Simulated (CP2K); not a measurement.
# AlNi3 (Pm-3m) in CP2K: equation of state

How stiff is AlNi3 in PBEsol, and what volume does it want? The cell is scaled to several volumes.

All numbers are computed with CP2K 2026.2; they aren't measurements. Logs are shortened: lines on timing, memory, paths and dates and some standing lists are left out, and cuts for length are marked.

## (1) The structure

It takes space group Pm-3m (No. 221, cubic). The conventional cell has a = 3.523 Å, b = 3.523 Å, c = 3.523 Å, α = 90.00°, β = 90.00°, γ = 90.00°. Ni (site symmetry 4/mmm) is surrounded by 8 Ni at 2.49 Å and 4 Al at 2.49 Å. Around Al (site symmetry m-3m) lie 12 Ni at 2.49 Å.

The cell is a database's computed one.

## (2) Single point, PBEsol, collinear spin, ferromagnetic start, 10.93 Å³/atom

Input file alni3_eos.inp:

```
&GLOBAL
  PROJECT alni3_eos
  RUN_TYPE ENERGY_FORCE
  PRINT_LEVEL LOW
&END GLOBAL
&FORCE_EVAL
  METHOD QS
  STRESS_TENSOR ANALYTICAL
  &DFT
    BASIS_SET_FILE_NAME BASIS_MOLOPT_UCL
    BASIS_SET_FILE_NAME BASIS_MOLOPT_UZH
    POTENTIAL_FILE_NAME GTH_POTENTIALS
    UKS T
    MULTIPLICITY 4
    &MGRID
      CUTOFF 600
      REL_CUTOFF 60
      NGRIDS 4
    &END MGRID
    &QS
      METHOD GPW
      EPS_DEFAULT 1.0E-10
    &END QS
    &KPOINTS
      SCHEME MONKHORST-PACK 8 8 8
      GAMMA_CENTERED T
      SYMMETRY T
      SYMMETRY_BACKEND SPGLIB
    &END KPOINTS
    &SCF
      SCF_GUESS ATOMIC
      EPS_SCF 1.0E-6
      MAX_SCF 150
      ADDED_MOS 23 26
      CHOLESKY OFF
      EPS_EIGVAL 1.0E-7
      &DIAGONALIZATION ON
        ALGORITHM STANDARD
      &END DIAGONALIZATION
      &MIXING ON
        METHOD PULAY_MIXING
        ALPHA 0.4
        BETA 1.5
        NBUFFER 6
      &END MIXING
      &SMEAR ON
        METHOD FERMI_DIRAC
        ELECTRONIC_TEMPERATURE [K] 580.226
      &END SMEAR
    &END SCF
    &XC
      &XC_FUNCTIONAL
        &PBE
          PARAMETRIZATION PBESOL
        &END PBE
      &END XC_FUNCTIONAL
    &END XC
    &PRINT
      &KPOINTS ON
      &END KPOINTS
      &MULLIKEN ON
      &END MULLIKEN
      &MO ON
        ENERGIES T
        OCCUPATION_NUMBERS T
        &EACH
          QS_SCF 0
        &END EACH
        ADD_LAST NUMERIC
      &END MO
    &END PRINT
  &END DFT
  &SUBSYS
    &CELL
      A 3.5230547267 0.0000000000 0.0000000000
      B 0.0000000000 3.5230547267 0.0000000000
      C 0.0000000000 0.0000000000 3.5230547267
      PERIODIC XYZ
    &END CELL
    &COORD
      SCALED
      Ni  0.5000000000 0.5000000000 0.0000000000
      Ni  0.5000000000 0.0000000000 0.5000000000
      Ni  0.0000000000 0.5000000000 0.5000000000
      Al  0.0000000000 0.0000000000 0.0000000000
    &END COORD
    &KIND Ni
      BASIS_SET TZVP-MOLOPT-SR-GTH-q18
      POTENTIAL GTH-PBE-q18
      MAGNETIZATION 1.0
    &END KIND
    &KIND Al
      BASIS_SET TZVP-MOLOPT-PBE-GTH-q3
      POTENTIAL GTH-PBE-q3
      POTENTIAL_FILE_NAME POTENTIAL_UZH
    &END KIND
    &PRINT
      &ATOMIC_COORDINATES ON
      &END ATOMIC_COORDINATES
      &CELL ON
      &END CELL
    &END PRINT
  &END SUBSYS
  &PRINT
    &FORCES ON
    &END FORCES
    &STRESS_TENSOR ON
    &END STRESS_TENSOR
  &END PRINT
&END FORCE_EVAL
```

Potentials or basis: GTH_POTENTIALS Ni GTH-PBE-q18; POTENTIAL_UZH Al GTH-PBE-q3; TZVP-MOLOPT-SR-GTH, TZVP-MOLOPT-PBE-GTH basis.

Run with:

```sh
$ OMP_NUM_THREADS=1 mpirun -n 3 cp2k.psmp -i alni3_eos.inp -o alni3_eos.out
```

alni3_eos.out:

```text

 CP2K| version string:                                       CP2K version 2026.2
 CP2K| Input file name                                             alni3_eos.inp

 GLOBAL| Force Environment number                                              1
 GLOBAL| Basis set file name                                    BASIS_MOLOPT_UCL
 GLOBAL| Potential file name                                      GTH_POTENTIALS
 GLOBAL| MM Potential file name                                     MM_POTENTIAL
 GLOBAL| Coordinate file name                                      __STD_INPUT__
 GLOBAL| Method name                                                        CP2K
 GLOBAL| Project name                                                  alni3_eos
 GLOBAL| Run type                                                   ENERGY_FORCE
 GLOBAL| FFT library                                                       FFTW3
 GLOBAL| Diagonalization library                                       ScaLAPACK
 GLOBAL| Cholesky decomposition library                                ScaLAPACK
 GLOBAL| DGEMM library                                                      BLAS
 GLOBAL| Direct generalized diagonalization requested                          F
 GLOBAL| Matrix multiplication library                                 ScaLAPACK
 GLOBAL| Global print level                                                  LOW
 GLOBAL| Total number of message passing processes                             3
 GLOBAL| Number of threads for this process                                    1
 GLOBAL| CPU model name                                                  UNKNOWN

 CELL| Volume [angstrom^3]:                                            43.727854
 CELL| Vector a [angstrom]:       3.523     0.000     0.000   |a| =     3.523055
 CELL| Vector b [angstrom]:       0.000     3.523     0.000   |b| =     3.523055
 CELL| Vector c [angstrom]:       0.000     0.000     3.523   |c| =     3.523055
 CELL| Angle (b,c), alpha [degree]:                                    90.000000
 CELL| Angle (a,c), beta  [degree]:                                    90.000000
 CELL| Angle (a,b), gamma [degree]:                                    90.000000
 CELL| Numerically orthorhombic:                                             YES
 CELL| Periodicity                                                           XYZ

 CELL_REF| Volume [angstrom^3]:                                        43.727854
 CELL_REF| Vector a [angstrom     3.523     0.000     0.000   |a| =     3.523055
 CELL_REF| Vector b [angstrom     0.000     3.523     0.000   |b| =     3.523055
 CELL_REF| Vector c [angstrom     0.000     0.000     3.523   |c| =     3.523055
 CELL_REF| Angle (b,c), alpha [degree]:                                90.000000
 CELL_REF| Angle (a,c), beta  [degree]:                                90.000000
 CELL_REF| Angle (a,b), gamma [degree]:                                90.000000
 CELL_REF| Numerically orthorhombic:                                         YES
 CELL_REF| Periodicity                                                       XYZ

[... 9 lines left out ...]

  Total number of            - Atomic kinds:                                   2
                             - Atoms:                                          4
                             - Shell sets:                                     4
                             - Shells:                                        40
                             - Primitive Cartesian functions:                 22
                             - Cartesian basis functions:                    141
                             - Spherical basis functions:                    122

  Maximum angular momentum of- Orbital basis functions:                        3
                             - Local part of the GTH pseudopotential:          2
                             - Non-local part of the GTH pseudopotential:      3

 MODULE QUICKSTEP: ATOMIC COORDINATES IN ANGSTROM

   Atom Kind Element         X             Y             Z       Z(eff)     Mass
      1    1 Ni   28      1.761527      1.761527      0.000000  18.0000  58.6934
      2    1 Ni   28      1.761527      0.000000      1.761527  18.0000  58.6934
      3    1 Ni   28      0.000000      1.761527      1.761527  18.0000  58.6934
      4    2 Al   13      0.000000      0.000000      0.000000   3.0000  26.9815

 SCF PARAMETERS         Density guess:                                    ATOMIC
                        --------------------------------------------------------
                        max_scf:                                             150
                        max_scf_history:                                       0
                        max_diis:                                              4
[... 5 lines left out ...]
                        --------------------------------------------------------
                        level_shift [a.u.]:                             0.000000
                        added MOs                                        23   26
                        --------------------------------------------------------
                        Mixing method:                              PULAY_MIXING
[... 21 lines left out ...]
 BRILLOUIN| Number           Weight            X              Y              Z
 BRILLOUIN|     1           0.01562       -0.37500       -0.37500       -0.37500
 BRILLOUIN|     2           0.04688       -0.37500       -0.37500       -0.25000
 BRILLOUIN|     3           0.04688       -0.37500       -0.37500       -0.12500
 BRILLOUIN|     4           0.02344       -0.37500       -0.37500        0.00000
 BRILLOUIN|     5           0.02344       -0.37500       -0.37500        0.50000
 BRILLOUIN|     6           0.04688       -0.37500       -0.25000       -0.25000
[... 27 lines left out ...]
 BRILLOUIN|    34           0.00586        0.00000        0.50000        0.50000
 BRILLOUIN|    35           0.00195        0.50000        0.50000        0.50000
 *******************************************************************************

 Extrapolation method: initial_guess

 Spin 1

 Number of electrons:                                                         30
 Number of occupied orbitals:                                                 30
 Number of molecular orbitals:                                                53

 Spin 2

 Number of electrons:                                                         27
 Number of occupied orbitals:                                                 27
 Number of molecular orbitals:                                                53

 Number of orbital functions:                                                122
 Number of independent orbital functions:                                    122

 SCF WAVEFUNCTION OPTIMIZATION

  Step     Update method      Time    Convergence         Total energy    Change
  ------------------------------------------------------------------------------
     1 NoMix/Diag. 0.40E+00    8.5     0.82015651      -510.8787972903 -5.11E+02
     2 Pulay/Diag. 0.40E+00    7.4     0.04172999      -506.4179991496  4.46E+00
     3 Pulay/Diag. 0.40E+00    7.2     0.01855950      -510.7996019207 -4.38E+00
     4 Pulay/Diag. 0.40E+00    7.3     0.01115885      -509.3092309790  1.49E+00
     5 Pulay/Diag. 0.40E+00    7.3     0.01313899      -509.6279193454 -3.19E-01
     6 Pulay/Diag. 0.40E+00    7.1     0.00440994      -509.3573133582  2.71E-01
     7 Pulay/Diag. 0.40E+00    7.1     0.00115584      -509.4167158232 -5.94E-02
     8 Pulay/Diag. 0.40E+00    7.1     0.00074113      -509.4533372501 -3.66E-02
     9 Pulay/Diag. 0.40E+00    7.4     0.00027762      -509.4430790338  1.03E-02
    10 Pulay/Diag. 0.40E+00    7.1     0.00014528      -509.4361376878  6.94E-03
    11 Pulay/Diag. 0.40E+00    7.2     0.00005456      -509.4350646794  1.07E-03
    12 Pulay/Diag. 0.40E+00    7.1     0.00001396      -509.4347190557  3.46E-04
    13 Pulay/Diag. 0.40E+00    7.1     0.00000513      -509.4346364575  8.26E-05
    14 Pulay/Diag. 0.40E+00    7.0     0.00000125      -509.4348588372 -2.22E-04
    15 Pulay/Diag. 0.40E+00    7.2     0.00000046      -509.4347431289  1.16E-04

  *** SCF run converged in    15 steps ***

  Electronic density on regular grids:        -56.9999999932        0.0000000068
  Core density on regular grids:               56.9999999983       -0.0000000017
  Total charge density on r-space grids:        0.0000000050
  Total charge density g-space grids:           0.0000000050

  Overlap energy of the core charge distribution:               0.00000000000002
  Self energy of the core charge distribution:               -789.05931009716335
  Core Hamiltonian energy:                                    220.09805228368654
  Hartree energy:                                             110.56303497837180
  Exchange-correlation energy:                                -51.03551477989648
  Electronic entropic energy:                                  -0.00100552259061
  Fermi energy:                                                 0.44344394047055

  Total energy:                                              -509.43474312889293
  Total energy (extrapolated to T->0):                       -509.43424036759762

 MO| ALPHA EIGENVALUES AND OCCUPATION NUMBERS FOR K POINT 1
 MO|
 MO|  Index      Eigenvalue [a.u.]        Eigenvalue [eV]             Occupation
 MO|      1              -3.438616             -93.569511               1.000000
 MO|      2              -3.438451             -93.565022               1.000000
 MO|      3              -3.438451             -93.565020               1.000000
 MO|      4              -1.849371             -50.323949               1.000000
 MO|      5              -1.848266             -50.293883               1.000000
 MO|      6              -1.848266             -50.293882               1.000000
[... 812 lines left out ...]
 MO|     52               1.624022              44.191900               0.000000
 MO|     53               1.662612              45.241965               0.000000
 MO| Sum:                                                              28.329912
 MO| E(Fermi):            0.443444 a.u.         12.066723 eV

 [... the levels of further k-points ...]

  Integrated spin density:                                          0.7444165984
  Integrated absolute spin density:                                 0.9296860497

 !-----------------------------------------------------------------------------!
                     Mulliken Population Analysis

 #  Atom  Element  Kind  Atomic population (alpha,beta) Net charge  Spin moment
       1     Ni       1         9.266831     9.006942    -0.273773     0.259890
       2     Ni       1         9.266831     9.006941    -0.273772     0.259890
       3     Ni       1         9.266831     9.006942    -0.273773     0.259889
       4     Al       2         1.071715     1.106967     0.821318    -0.035252
 # Total charge and spin       28.872208    28.127792     0.000000     0.744417

 !-----------------------------------------------------------------------------!

 ENERGY| Total FORCE_EVAL ( QS ) energy [hartree]           -509.434746554648996

 FORCES| Atomic forces [hartree/bohr]
 FORCES|   Atom     x               y               z               |f|
 FORCES|      1 -2.25981159E-08 -2.26012820E-08  2.24386410E-08   3.90510614E-08
 FORCES|      2 -2.25950706E-08  2.24460733E-08 -2.25879677E-08   3.90458667E-08
 FORCES|      3  2.24431783E-08 -2.25993314E-08 -2.25895442E-08   3.90475805E-08
 FORCES|      4  8.41206727E-11  8.87781603E-11  7.27808583E-11   1.42319720E-10
 FORCES| Sum    -2.26658875E-08 -2.26657619E-08 -2.26660900E-08
 FORCES| Total atomic force                                       3.92585131E-08

 STRESS| Analytical stress tensor [bar]
 STRESS|                        x                   y                   z
 STRESS|      x        4.59478837582E+03  -6.75102622788E-03  -6.74967478628E-03
 STRESS|      y       -6.75102622788E-03   4.59474693009E+03  -6.74970527138E-03
 STRESS|      z       -6.74967478628E-03  -6.74970527138E-03   4.59477091329E+03
 STRESS| 1/3 Trace                                             4.59476873973E+03
 STRESS| Determinant                                           9.70042971044E+10

 STRESS| Eigenvectors and eigenvalues of the analytical stress tensor [bar]
 STRESS|                        1                   2                   3
 STRESS| Eigenvalues   4.59474361586E+03   4.59477149012E+03   4.59479111322E+03
 STRESS|      x           0.184180009071      0.239563517447      0.953250777795
 STRESS|      y           0.942579040543     -0.317958506313     -0.102211254722
 STRESS|      z           0.278608105746      0.917339473353     -0.284369151002
```

Run time: 2.1 min. Hardware: 3 MPI ranks of Arm Neoverse V1, shared host.

What came out:

* Free energy: -13862.4244 eV
* Pressure: 0.5 GPa
* Net moment: 0.74 μB per cell
* Absolute moment: 0.93 μB per cell
* Site moments: Ni +0.26; Al -0.04 μB
* Mulliken charges: Ni -0.27; Al +0.82 e

Caveat: Mulliken charges move with the basis; the potentials were made for another functional, which shifts forces and pressure; the basis of atomic orbitals isn't converged, which shifts pressures, moduli and gaps.

## (3) Single point, PBEsol, collinear spin, ferromagnetic start, 10.71 Å³/atom (volume scaled by 0.98)

Changes to alni3_eos.inp since step 2:

```diff
@@ -14,2 +14,3 @@
     MULTIPLICITY 4
+    WFN_RESTART_FILE_NAME previous-RESTART.kp
     &MGRID
@@ -30,3 +31,3 @@
     &SCF
-      SCF_GUESS ATOMIC
+      SCF_GUESS RESTART
       EPS_SCF 1.0E-6
@@ -74,5 +75,5 @@
     &CELL
-      A 3.5230547267 0.0000000000 0.0000000000
-      B 0.0000000000 3.5230547267 0.0000000000
-      C 0.0000000000 0.0000000000 3.5230547267
+      A 3.4994093517 0.0000000000 0.0000000000
+      B 0.0000000000 3.4994093517 0.0000000000
+      C 0.0000000000 0.0000000000 3.4994093517
       PERIODIC XYZ
```

Potentials or basis: GTH_POTENTIALS Ni GTH-PBE-q18; POTENTIAL_UZH Al GTH-PBE-q3; TZVP-MOLOPT-SR-GTH, TZVP-MOLOPT-PBE-GTH basis.

Run with:

```sh
$ OMP_NUM_THREADS=1 mpirun -n 3 cp2k.psmp -i alni3_eos.inp -o alni3_eos.out
```

Wall time 2.8 min (3 MPI ranks of Arm Neoverse V1, shared host).

The run converged. Its results:

* Free energy: -13862.4104 eV
* Pressure: 4.8 GPa
* Net moment: 0.73 μB per cell
* Absolute moment: 0.91 μB per cell
* Site moments: Ni +0.26; Al -0.03 μB
* Mulliken charges: Ni -0.28; Al +0.85 e

Caveat: Mulliken charges move with the basis; the potentials were made for another functional, which shifts forces and pressure; the basis of atomic orbitals isn't converged, which shifts pressures, moduli and gaps.

[end of part 1 of 2]
